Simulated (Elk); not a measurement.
# FeO (Fm-3m) in Elk: further runs, part 2 of 3

Elk 11.2.3 (patched build). Earlier steps stand in the parts before.

### Step 3. Bands dos, LDA+U, collinear spin, ferromagnetic start

elk.in

```
tasks
  0
  21
  10

xctype
  3

rgkmax
  8.0

gmaxvr
  14.0

lmaxapw
  9

lmaxo
  8

nrmtscf
  1.5

nempty
  12

epspot
  1e-06

epsengy
  1e-05

maxscl
  120

stype
  0

swidth
  0.001837466

spinpol
  .true.

reducebf
  0.5

dft+u
  1 1
  1 2 0.110248 0.033074

wplot
  200 100 1
  -0.6 0.5

plot1d
  10 80
  0.0 0.0 0.0
  0.5 0.0 0.5
  0.5 0.25 0.75
  0.375 0.375 0.75
  0.0 0.0 0.0
  0.5 0.5 0.5
  0.625 0.25 0.625
  0.5 0.25 0.75
  0.5 0.5 0.5
  0.375 0.375 0.75

sppath
  './'

avec
  0.00000000000 4.07311599137 4.07311599137
  4.07311599137 0.00000000000 4.07311599137
  4.07311599137 4.07311599137 0.00000000000

atoms
  2
  'Fe.in'
  1
  0.0000000000 0.0000000000 0.0000000000   0.000 0.000 3.000
  'O.in'
  1
  0.5000000000 0.5000000000 0.5000000000   0.000 0.000 0.000

ngridk
  8 8 8
```

Fe.in

```
 'Fe'                                       : spsymb
 'iron'                                     : spname
  -26.0000                                  : spzn
   101799.2075                              : spmass
  0.392232E-06    2.2200    41.3132    500    : rminsp, rmt, rmaxsp, nrmt
  10                                        : nstsp
   1   0   1   2.00000  T                   : nsp, lsp, ksp, occsp, spcore
   2   0   1   2.00000  T
   2   1   1   2.00000  T
   2   1   2   4.00000  T
   3   0   1   2.00000  F
   3   1   1   2.00000  F
   3   1   2   4.00000  F
   3   2   2   4.00000  F
   3   2   3   2.00000  F
   4   0   1   2.00000  F
   1                                        : apword
    0.1500   0  F                           : apwe0, apwdm, apwve
   0                                        : nlx
   6                                        : nlorb
   0   2                                    : lorbl, lorbord
    0.1500   0  F                           : lorbe0, lorbdm, lorbve
    0.1500   1  F
   1   2                                    : lorbl, lorbord
    0.1500   0  F                           : lorbe0, lorbdm, lorbve
    0.1500   1  F
   2   2                                    : lorbl, lorbord
    0.1500   0  F                           : lorbe0, lorbdm, lorbve
    0.1500   1  F
   0   2                                    : lorbl, lorbord
    0.1500   0  F                           : lorbe0, lorbdm, lorbve
   -3.4344   0  T
   1   2                                    : lorbl, lorbord
    0.1500   0  F                           : lorbe0, lorbdm, lorbve
   -2.1817   0  T
   2   2                                    : lorbl, lorbord
    0.1500   0  F                           : lorbe0, lorbdm, lorbve
   -0.2816   0  T
```

O.in

```
 'O'                                        : spsymb
 'oxygen'                                   : spname
  -8.00000                                  : spzn
   29165.12205                              : spmass
  0.707107E-06    1.6600    30.4661    300    : rminsp, rmt, rmaxsp, nrmt
   4                                        : nstsp
   1   0   1   2.00000  T                   : nsp, lsp, ksp, occsp, spcore
   2   0   1   2.00000  F
   2   1   1   2.00000  F
   2   1   2   2.00000  F
   1                                        : apword
    0.1500   0  F                           : apwe0, apwdm, apwve
   0                                        : nlx
   3                                        : nlorb
   0   2                                    : lorbl, lorbord
    0.1500   0  F                           : lorbe0, lorbdm, lorbve
    0.1500   1  F
   1   2                                    : lorbl, lorbord
    0.1500   0  F                           : lorbe0, lorbdm, lorbve
    0.1500   1  F
   0   2                                    : lorbl, lorbord
    0.1500   0  F                           : lorbe0, lorbdm, lorbve
   -0.8727   0  T
```

Potentials or basis: APW+lo.

Started as:

```sh
$ OMP_NUM_THREADS=2 elk
```

INFO.OUT:

```text
┌─────────────────────────┐
│ Elk code version 11.2.3 │
└─────────────────────────┘

All units are atomic (Hartree, Bohr, etc.)

┌─────────────────────────────────────────────────┐
│ Ground-state run starting from atomic densities │
└─────────────────────────────────────────────────┘

Lattice vectors :
   0.000000000       4.073115991       4.073115991
   4.073115991       0.000000000       4.073115991
   4.073115991       4.073115991       0.000000000

Reciprocal lattice vectors :
 -0.7712995800      0.7712995800      0.7712995800
  0.7712995800     -0.7712995800      0.7712995800
  0.7712995800      0.7712995800     -0.7712995800

Unit cell volume      :    135.1482197
Brillouin zone volume :    1.835393866

Muffin-tin inner radius fraction :   0.1000000000E-01

Nuclei treated as point charges

Species : 1 (Fe)
 parameters loaded from : Fe.in
 name : iron
 nuclear charge    :   -26.00000000
 electronic charge :    26.00000000
 atomic mass :    101799.2075
 muffin-tin radius :    2.220000000
 number of radial points in muffin-tin :    749
 inner part over the whole radius :   0.9980236361E-02
 number on inner part of muffin-tin    :    533
 approximate nuclear radius :   0.7160107270E-04
 number of mesh points to nuclear radius :    264
 atomic positions (lattice), magnetic fields (Cartesian) :
  1 :   0.00000000  0.00000000  0.00000000    0.00000000  0.00000000  3.00000000

Species : 2 (O)
 parameters loaded from : O.in
 name : oxygen
 nuclear charge    :   -8.000000000
 electronic charge :    8.000000000
 atomic mass :    29165.12205
 muffin-tin radius :    1.660000000
 number of radial points in muffin-tin :    449
 inner part over the whole radius :   0.9953857368E-02
 number on inner part of muffin-tin    :    312
 approximate nuclear radius :   0.5115538663E-04
 number of mesh points to nuclear radius :    140
 atomic positions (lattice), magnetic fields (Cartesian) :
[... 92 lines left out ...]
 xc potential                :     -85.552710344305
 xc effective B-field        :    -0.26198307155484
 external B-field            :      0.0000000000000
 exchange                    :     -59.143803976274
 correlation                 :     -2.7787180112873
 DFT+U                       :     0.18299421781638
[... 26 lines left out ...]
Moments :
 interstitial                :  -0.1058096252
 muffin-tins
  species : 1 (Fe)
   atom 1                    :   -3.706711964
  species : 2 (O)
   atom 1                    :  -0.1914130331
 total in muffin-tins        :   -3.898124997
 total moment                :   -4.003934622

┌─────────────────┐
│ Loop number : 2 │
└─────────────────┘

Energies :
 Fermi                       :     0.18902771601853
 sum of occupied eigenvalues :     -777.49219358935
 electron kinetic            :      1361.9180700601
 core electron kinetic       :      1203.7097527706
 Coulomb                     :     -2645.7348889639
 Coulomb potential           :     -2053.5127301132
 nuclear-nuclear             :     -236.06784217134
 electron-nuclear            :     -2773.3291719703
 Madelung                    :     -1618.9785239072
 xc potential                :     -85.669989842828
 xc effective B-field        :    -0.27076450506192
 external B-field            :      0.0000000000000
 exchange                    :     -59.161867932425
 correlation                 :     -2.7785454634940
 DFT+U                       :     0.18468179432050
[... 26 lines left out ...]
Moments :
 interstitial                :  -0.8511214326E-01
 muffin-tins
  species : 1 (Fe)
   atom 1                    :   -3.760864535
  species : 2 (O)
   atom 1                    :  -0.1579580149
 total in muffin-tins        :   -3.918822550
 total moment                :   -4.003934693

RMS change in Kohn-Sham potential (target) :   0.3305567655     (  0.1000000000E-05)
Absolute change in total energy (target)   :   0.1556766125     (  0.1000000000E-04)

[... 19 loops left out; their totals and residuals stand in TOTENERGY.OUT and RMSDVS.OUT ...]

┌──────────────────┐
│ Loop number : 22 │
└──────────────────┘

Energies :
 Fermi                       :     0.31404881602358
 sum of occupied eigenvalues :     -772.92922155772
 electron kinetic            :      1361.4425785831
 core electron kinetic       :      1203.9778428697
 Coulomb                     :     -2645.1858495576
 Coulomb potential           :     -2052.6379304105
 nuclear-nuclear             :     -236.06784217134
 electron-nuclear            :     -2773.0904653660
 Madelung                    :     -1618.8668843523
 xc potential                :     -81.475209282530
 xc effective B-field        :    -0.25866043698351
 external B-field            :      0.0000000000000
 exchange                    :     -59.005372372261
 correlation                 :     -2.7731130813967
 DFT+U                       :     0.18717369608959
[... 26 lines left out ...]
Moments :
 interstitial                :   0.6673662427E-01
 muffin-tins
  species : 1 (Fe)
   atom 1                    :    3.668099540
  species : 2 (O)
   atom 1                    :   0.2690938252
 total in muffin-tins        :    3.937193365
 total moment                :    4.003929990

RMS change in Kohn-Sham potential (target) :   0.9773749479E-07 (  0.1000000000E-05)
Absolute change in total energy (target)   :   0.1721865601E-05 (  0.1000000000E-04)

Convergence targets achieved

┌──────────────────┐
│ Loop number : 23 │
└──────────────────┘

Energies :
 Fermi                       :     0.31404880537016
 sum of occupied eigenvalues :     -772.92922151037
 electron kinetic            :      1361.4425781122
 core electron kinetic       :      1203.9778425220
 Coulomb                     :     -2645.1858493441
 Coulomb potential           :     -2052.6379304293
 nuclear-nuclear             :     -236.06784217134
 electron-nuclear            :     -2773.0904649345
 Madelung                    :     -1618.8668841295
 xc potential                :     -81.475208804221
 xc effective B-field        :    -0.25866040752759
 external B-field            :      0.0000000000000
 exchange                    :     -59.005372343056
 correlation                 :     -2.7731130831537
 DFT+U                       :     0.18717369277208
[... 26 lines left out ...]
Moments :
 interstitial                :   0.6673652753E-01
 muffin-tins
  species : 1 (Fe)
   atom 1                    :    3.668099298
  species : 2 (O)
   atom 1                    :   0.2690941643
 total in muffin-tins        :    3.937193462
 total moment                :    4.003929990

┌──────────────────────────────┐
│ Self-consistent loop stopped │
└──────────────────────────────┘

Wrote STATE.OUT
```

stdout:

```text
┌─────────────────────────────────┐
│ Elk code version 11.2.3 started │
└─────────────────────────────────┘

┌──────────────────┐
│ Current task : 0 │
└──────────────────┘

┌───────────────────┐
│ Current task : 21 │
└───────────────────┘

Info(bandstr):
 Band structure plot written to BAND_Sss_Aaaaa.OUT
 for all species and atoms

 Columns in the file are :
  distance, eigenvalue, total atomic character, l character (l = 0...3)

 Fermi energy is at zero in plot

 Vertex location lines written to BANDLINES.OUT

┌───────────────────┐
│ Current task : 10 │
└───────────────────┘

Info(writedos):
 Total density of states written to TDOS.OUT

 Partial density of states written to PDOS_Sss_Aaaaa.OUT
 for all species and atoms

 Spin-quantisation axis :    0.000000000       0.000000000       1.000000000

 Eigenvalues of a random matrix symmetrised with the site
 symmetries in the Yₗₘ basis written to ELMIREP.OUT for all
 species and atoms. Degenerate eigenvalues correspond to
 irreducible representations of each site symmetry group

 Interstitial density of states written to IDOS.OUT

 Fermi energy is at zero in plots

 DOS units are states/Hartree/unit cell

┌──────────────────┐
│ Elk code stopped │
└──────────────────┘
```

BANDLINES.OUT:

```text
0.000000000      -6.158823313
   0.000000000       5.333785069

  0.7712995800      -6.158823313
  0.7712995800       5.333785069

   1.156949370      -6.158823313
   1.156949370       5.333785069

   1.429644952      -6.158823313
   1.429644952       5.333785069

   2.247731697      -6.158823313
   2.247731697       5.333785069

   2.915696727      -6.158823313
   2.915696727       5.333785069

   3.388019330      -6.158823313
   3.388019330       5.333785069

   3.660714911      -6.158823313
   3.660714911       5.333785069

   4.206106075      -6.158823313
   4.206106075       5.333785069

   4.678428677      -6.158823313
   4.678428677       5.333785069
```

Wall time 91 s (2 threads of Intel Xeon 6975P-C (Granite Rapids), shared host); peak memory 0.2 GiB.

Results:

```yaml
Free_energy: -36608.4208 eV
Band_gap_along_the_path: none (metal or under the smearing width)
Net_moment: 4.00 μB per cell
Site_moments: Fe +3.67; O +0.27 μB
Density_of_states_at_the_Fermi_level: 1.44 states/eV per cell
```

Levels at the corners of the path, in eV from the Fermi level:
Spin up:
| point | band 9 | band 10 | band 11 | band 12 | band 13 | band 14 | band 15 | band 16 | band 17 | band 18 |
| --- | --- | --- | --- | --- | --- | --- | --- | --- | --- | --- |
| Γ | -4.91 | -4.91 | -4.01 | -4.01 | -4.01 | -0.17 | 15.13 | 16.48 | 16.48 | 16.48 |
| X | -5.20 | -4.56 | -3.98 | -3.86 | -3.86 | 4.84 | 8.40 | 10.14 | 14.29 | 14.29 |
| W | -4.12 | -3.90 | -3.90 | -3.86 | -2.63 | 7.05 | 8.57 | 8.57 | 11.36 | 19.53 |
| K | -4.64 | -3.99 | -3.61 | -3.48 | -2.53 | 6.36 | 8.28 | 8.38 | 13.69 | 16.08 |
| Γ | -4.91 | -4.91 | -4.01 | -4.01 | -4.01 | -0.17 | 15.13 | 16.48 | 16.48 | 16.48 |
| L | -4.14 | -4.14 | -3.40 | -1.04 | -1.04 | 3.70 | 8.11 | 12.16 | 12.16 | 18.91 |
| U | -4.64 | -3.99 | -3.61 | -3.48 | -2.53 | 6.36 | 8.28 | 8.38 | 13.69 | 16.08 |
| W | -4.12 | -3.90 | -3.90 | -3.86 | -2.63 | 7.05 | 8.57 | 8.57 | 11.36 | 19.53 |
| L | -4.14 | -4.14 | -3.40 | -1.04 | -1.04 | 3.70 | 8.11 | 12.16 | 12.16 | 18.91 |
| K | -4.64 | -3.99 | -3.61 | -3.48 | -2.53 | 6.36 | 8.28 | 8.38 | 13.69 | 16.08 |
Spin down:
```tsv
point	band 7	band 8	band 9	band 10	band 11	band 12
Γ	-3.49	-3.49	-0.78	-0.78	-0.78	0.51
X	-4.67	-4.67	-2.22	0.76	0.76	1.09
W	-6.34	-5.72	-0.09	-0.09	0.76	1.42
K	-6.35	-5.01	-0.87	0.57	0.66	1.63
Γ	-3.49	-3.49	-0.78	-0.78	-0.78	0.51
L	-5.25	-5.25	0.41	0.41	0.57	3.05
U	-6.35	-5.01	-0.87	0.57	0.66	1.63
W	-6.34	-5.72	-0.09	-0.09	0.76	1.42
L	-5.25	-5.25	0.41	0.41	0.57	3.05
K	-6.35	-5.01	-0.87	0.57	0.66	1.63
```

States per cell in windows of 0.5 eV (zero at the Fermi level; states under -8 eV left out):
```csv
from (eV),up,down,Fe1_d_up,Fe1_d_down,O2_p_down,O2_p_up,Fe1_s_up,Fe1_s_down
-8.0,0.34,0.11,0.06,0.01,0.05,0.14,0.02,0.01
-7.5,0.90,0.53,0.36,0.03,0.25,0.32,0.01,0.04
-7.0,0.64,0.24,0.28,0.01,0.11,0.22,0.00,0.01
-6.5,0.45,0.22,0.21,0.02,0.12,0.15,0.00,0.01
-6.0,0.12,0.34,0.06,0.04,0.19,0.04,0.00,0.00
-5.5,0.07,0.79,0.04,0.11,0.46,0.01,0.00,0.01
-5.0,0.78,0.62,0.67,0.08,0.38,0.04,0.00,0.00
-4.5,1.07,0.12,0.99,0.01,0.08,0.02,0.00,0.00
-4.0,0.86,0.03,0.67,0.00,0.02,0.11,0.01,0.00
-3.5,0.93,0.00,0.62,0.00,0.00,0.21,0.01,0.00
-3.0,0.38,0.00,0.21,0.00,0.00,0.12,0.00,0.00
-2.5,0.35,0.00,0.18,0.00,0.00,0.13,0.00,0.00
-2.0,0.44,0.06,0.22,0.05,0.00,0.18,0.00,0.00
-1.5,0.13,0.14,0.06,0.10,0.01,0.06,0.00,0.00
-1.0,0.00,0.29,0.00,0.23,0.02,0.00,0.00,0.00
-0.5,0.00,0.65,0.00,0.54,0.04,0.00,0.00,0.00
0.0,0.00,1.05,0.00,0.93,0.05,0.00,0.00,0.00
0.5,0.00,0.87,0.00,0.79,0.03,0.00,0.00,0.00
1.0,0.01,0.54,0.00,0.45,0.02,0.00,0.00,0.01
1.5,0.02,0.59,0.00,0.47,0.04,0.00,0.00,0.01
2.0,0.02,0.46,0.00,0.35,0.05,0.01,0.00,0.01
2.5,0.04,0.39,0.00,0.29,0.07,0.01,0.01,0.00
3.0,0.04,0.03,0.00,0.01,0.01,0.01,0.01,0.00
3.5,0.07,0.03,0.00,0.00,0.01,0.02,0.01,0.00
4.0,0.13,0.07,0.00,0.01,0.02,0.03,0.01,0.01
4.5,0.12,0.08,0.00,0.01,0.02,0.02,0.02,0.01
5.0,0.15,0.10,0.00,0.01,0.02,0.03,0.03,0.01
5.5,0.19,0.14,0.00,0.01,0.03,0.03,0.04,0.01
6.0,0.13,0.14,0.00,0.01,0.03,0.02,0.03,0.03
6.5,0.07,0.14,0.00,0.01,0.03,0.01,0.02,0.03
7.0,0.00,0.17,0.00,0.01,0.03,0.00,0.00,0.04
7.5,0.17,0.06,0.01,0.00,0.01,0.05,0.04,0.02
```

Eigenvalues of the final occupation matrices:
| site | spin | trace | eigenvalues |
| --- | --- | --- | --- |
| atom 1 | 1 | 1.00 | 1.00 |
| atom 1 | 2 | 1.00 | 1.00 |
| atom 1 | 1 | 1.00 | 1.00 |
| atom 1 | 2 | 2.00 | 2.00 |
| atom 1 | 1 | 2.00 | 2.00 |
| atom 1 | 2 | 1.00 | 1.00 |
| atom 1 | 1 | 2.00 | 2.00 |
| atom 1 | 2 | 2.00 | 2.00 |

Caveat: no other magnetic states were tried; a cell with one magnetic atom can't hold antiferromagnetic order, which such compounds often take. The state reached can hang on the start; a lower one may exist.

[end of part 2 of 3]
